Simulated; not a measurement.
# Cr (Cmcm): notebook

Runs on Cr. Level: PBE. Tasks: single point.

Program: an electronic-structure code. These are calculated values, not measurements. Logs are shortened: lines on timing, memory, paths and dates and some standing lists are left out, and cuts for length are marked.

**1. Starting point**

The structure is orthorhombic, space group Cmcm (No. 63). Conventional cell: a = 2.294 Å, b = 4.934 Å, c = 4.064 Å, α = 90.00°, β = 90.00°, γ = 90.00°. Cr (site symmetry m2m) has 8 Cr at 2.29 to 2.62 Å as nearest neighbours.

This isn't the form of Cr at room conditions, which is bcc.

**2. Single point, PBE**

File input.yaml:

```yaml
crystal:
  lattice:
    - [1.147050505, -2.46702512, 0.0]
    - [1.147050505, 2.46702512, 0.0]
    - [0.0, 0.0, 4.06431074]
  atoms:
    - { symbol: Cr, position: [0.87053258, 0.12946742, 0.75] }
    - { symbol: Cr, position: [0.12946742, 0.87053258, 0.25] }
hamiltonian:
  xc: pbe
  pseudopotentials: { kind: paw }
kpoints:
  mp_grid: { grid: [13, 13, 7] }
scf:
  occupations: { method: fermi_dirac, width: 0.05 }
output:
  forces: true
  stress: true
  eigenvalues: true
  write_density: true
  write_potential: true
  elf: true
  volumetric_format: npy
```

Potentials or basis: built-in PAW.

On the command line:

```console
$ dft run input.yaml --threads 2 --pin off --max-ram 5632MiB --backend cpu --events-out ev --progress --plain --runs-dir out
```

The log of the run:

```text
Warning: RAYON_NUM_THREADS=2 ignored (pool sized by the plan → 2); use --threads N
Engine: dft, x86_64-unknown-linux-gnu
Pseudopotentials: kind: paw
Pseudopotential: Cr, paw, valence charge 14, recommended cutoff 420 eV (normal), Cr.paw
Functional definition: PBE
  parameter kappa = 0.804
  parameter beta = 0.06672455060314922
  exchange = pbe_x(kappa = kappa, mu = beta*pi^2/3)
  correlation = pbe_c(beta = beta)
Crystal: 2 atoms, lattice volume = 23.002 Å³
Basis set: ecut = 420 eV, 459 PW (Γ), exchange–correlation on 40×40×60 points (8 copies of the dense FFT grid, shifted against one another)
Bands: 18, of which v1, the nominal top of the filled ones, is band 14 counted from 1 (13 counted from 0)
Symmetry: 8 space group operations
Space group: Cmcm (ITA 63), of the structure as read, at distance tolerance 2.8e-5 Å
k-points: 196 of 1183
Non-local potential: Cr, projectors of the file, l = 0: 3, l = 1: 2, l = 2: 3, l = 3: 1
PAW form: soft (Blöchl's): semilocal exchange-correlation on the pseudo side does not see the compensation charge
PAW one-centre angular grid: Cr, 590 points (default); XC on 64 Gauss nodes
Initial density: superposition of atomic densities (neutral atoms: chi_scale 0, normalization atom), corrected by the library's trained network
Initial wavefunctions: pseudopotential atomic-orbital guess
Functional: x = pbe(κ = 0.804, μ = 0.2195149727645171), c = pbe(β = 0.06672455060314922)
SCF iter   1: F=—  HF=-6754.811036 eV  |F-HF|=—  |Δ(HF+E_count)|=         —  Δρ=8.30e-3  dr2=8.78e-3  ethr=1.77e-3  ⟨swp⟩=3.9  Hψ=12844  notcnv=0
preconditioner: auto → none  [metal: Δε(μ)=0.006 eV  Ē_g=3.686 eV  σ=0.050 eV  W_gap=0.03  n_scr=4 (ndim 8)  ℏωp=26.8 eV  f_vac=0.000  D(μ)=2.88/eV (n_scr^D=40)  sad-step TF]
SCF iter   2: F=—  HF=-6754.809190 eV  |F-HF|=—  |Δ(HF+E_count)|=   1.85e-3  Δρ=3.53e-3  dr2=1.47e-3  ethr=3.14e-5  ⟨swp⟩=2.2  Hψ=6075  notcnv=0
SCF iter   3: F=—  HF=-6754.808996 eV  |F-HF|=—  |Δ(HF+E_count)|=   1.94e-4  Δρ=7.99e-4  dr2=7.59e-5  ethr=5.24e-6  ⟨swp⟩=2.3  Hψ=4433  notcnv=0
SCF iter   4: F=—  HF=-6754.809005 eV  |F-HF|=—  |Δ(HF+E_count)|=   8.65e-6  Δρ=2.32e-4  dr2=7.58e-6  ethr=2.71e-7  ⟨swp⟩=2.1  Hψ=4906  notcnv=0
SCF iter   5: F=—  HF=-6754.809004 eV  |F-HF|=—  |Δ(HF+E_count)|=   9.26e-7  Δρ=4.59e-5  dr2=2.38e-7  ethr=2.71e-8  ⟨swp⟩=2.1  Hψ=4844  notcnv=0
SCF iter   6: F=-6754.809004 eV  HF=-6754.809004 eV  |F-HF|=2.41e-8  |Δ(HF+E_count)|=   2.04e-7  Δρ=1.49e-5  dr2=3.19e-8  ethr=3.57e-10  ⟨swp⟩=7.2  Hψ=20183  notcnv=0
SCF 1 converged in 6 iterations: F = -6754.809004 eV  dr2 = 3.19e-8
SCF converged after 6 iterations
Free energy (F): -6754.809004 eV
Harris-Foulkes:  -6754.809004 eV  (|F-HF|=2.41e-8)
Internal energy: -6754.785599 eV  (E = F + TS)
E sigma→0 (E₀):  -6754.797302 eV
Entropy (-TS):   -0.023405 eV (-11.702 meV/atom)
Fermi energy:    19.510108 eV
--- Per-component energies (eV) ---
  E_band       = -283.511696
  E_kinetic    = 689.214758
  E_local      = -2367.789252  (includes V_loc(G=0)·N_el)
  E_nonlocal   = 159.020875
  E_hartree    = 1037.608706
  E_xc         = -280.610323
  E_vxc        = -358.081261  (∫ρ·V_xc dr)
  E_paw        = -2391.185167  (= ΣΔE_a)
  E_vpaw       = -481.104203  (= ΣTr[D̂ρ^β])
  E_aug_tail   = 0.000739  (compensation charges beyond the density's cutoff)
  E_ewald      = -3601.045936
  E_smearing   = -0.023405  (= −TS)
  E_closure    = 0.000000  (closes the sum)
  Σ components = -6754.809004   (vs F -6754.809004, Δ=0.00e0)
--- Forces (eV/Å), atoms counted from 1 ---
  atom   1  Cr     0.00000000     0.18165952     0.00000000
  atom   2  Cr     0.00000000    -0.18165952     0.00000000
  max |Σ_I F_I| component: 2.78e-17 eV/Å
--- Stress (GPa, compression-positive) ---
        7.637168       0.000000       0.000000
        0.000000       4.294920       0.000000
        0.000000       0.000000      10.805931
  P = ⅓ Tr σ = 7.5793 GPa (75.793 kbar)
--- Band table (eV; the first three rows and the last of 196) ---
  k-point 0: bands = ["-52.2506", "-52.0382", "-23.9281", "-23.3722", "-23.1221", "-22.9615", "-22.8705", "-22.8591", "11.6672", "15.1571", "17.3387", "17.5637", "18.6412", "19.6946", "20.4927", "20.5407", "20.5771", "21.2322"]
  k-point 1: bands = ["-52.2402", "-52.0489", "-23.8829", "-23.3622", "-23.1337", "-23.0091", "-22.8700", "-22.8597", "11.8878", "15.1528", "17.3382", "17.5558", "18.8099", "19.5192", "19.9432", "20.4055", "20.4502", "21.3906"]
  k-point 2: bands = ["-52.2111", "-52.0787", "-23.7559", "-23.3386", "-23.1657", "-23.1366", "-22.8683", "-22.8612", "12.5178", "15.0039", "17.3953", "17.5411", "18.8557", "19.0648", "19.3187", "20.2039", "20.2410", "21.3704"]
  k-point 195: bands = ["-52.0929", "-52.0836", "-23.8901", "-23.8782", "-23.1766", "-23.1502", "-22.9294", "-22.8972", "15.1278", "15.2374", "16.6420", "16.9547", "19.4856", "19.5983", "20.8214", "21.2919", "21.7908", "21.9102"]
```

It took 1.4 s on 2 threads of Intel Xeon 6975P-C (Granite Rapids), shared host; peak memory 0.38 GiB.

Results:

```
Free energy            : -6754.8090 eV
Pressure               : 7.6 GPa
Largest force          : 0.182 eV/Å
Band gap on the k mesh : none (metal or under the smearing width)
```

Forces on the atoms (eV/Å):
```
Cr   0.000  0.182  0.000
Cr   0.000 -0.182  0.000
```

Stress tensor (GPa, compression positive):
```
 7.64  0.00  0.00
 0.00  4.29  0.00
 0.00  0.00 10.81
```

Caveat: the run has no spin polarisation. Spin polarisation is off, so any magnetic state and its effect on volume and gap are missing.

**3. Single point, PBE, collinear spin, ferromagnetic start**

File input.yaml:

```yaml
crystal:
  lattice:
    - [1.147050505, -2.46702512, 0.0]
    - [1.147050505, 2.46702512, 0.0]
    - [0.0, 0.0, 4.06431074]
  atoms:
    - { symbol: Cr, position: [0.87053258, 0.12946742, 0.75], spin: 3.0 }
    - { symbol: Cr, position: [0.12946742, 0.87053258, 0.25], spin: 3.0 }
hamiltonian:
  xc: pbe
  pseudopotentials: { kind: paw }
magnetization:
  spin_polarized: true
kpoints:
  mp_grid: { grid: [13, 13, 7] }
scf:
  occupations: { method: fermi_dirac, width: 0.05 }
output:
  forces: true
  stress: true
  eigenvalues: true
```

Potentials or basis: built-in PAW.

On the command line:

```console
$ dft run input.yaml --threads 2 --pin off --max-ram 5632MiB --backend cpu --events-out ev --progress --plain --runs-dir out
```

It took 4.2 s on 2 threads of Intel Xeon 6975P-C (Granite Rapids), shared host; peak memory 0.47 GiB.

It converged, with:

```yaml
Free_energy: -6754.8090 eV
Pressure: 7.6 GPa
Largest_force: 0.182 eV/Å
Band_gap_on_the_k_mesh: none (metal or under the smearing width)
Net_moment: 0.00 μB per cell
Absolute_moment: 0.00 μB per cell
```

Forces in eV/Å, atoms in the order of the input:
```
Cr   0.000  0.182  0.000
Cr   0.000 -0.182  0.000
```

Stress tensor (GPa, compression positive):
```
 7.64  0.00  0.00
 0.00  4.29  0.00
 0.00  0.00 10.81
```

Levels at points of the mesh, in eV from the Fermi level:
Spin up:
```csv
k point,band 11,band 12,band 13,band 14,band 15,band 16,band 17,band 18
"(0.00, 0.00, 0.00)",-2.17,-1.95,-0.87,0.18,0.98,1.03,1.07,1.72
```
Spin down:
```tsv
k point	band 10	band 11	band 12	band 13	band 14	band 15	band 16	band 17	band 18	band 19
(0.00, 0.00, 0.00)	-4.35	-2.17	-1.95	-0.87	0.18	0.98	1.03	1.07	1.72	1.87
```

Caveat: the starting moments collapsed, and a magnetic state may lie lower; the starting moments weren't kept.
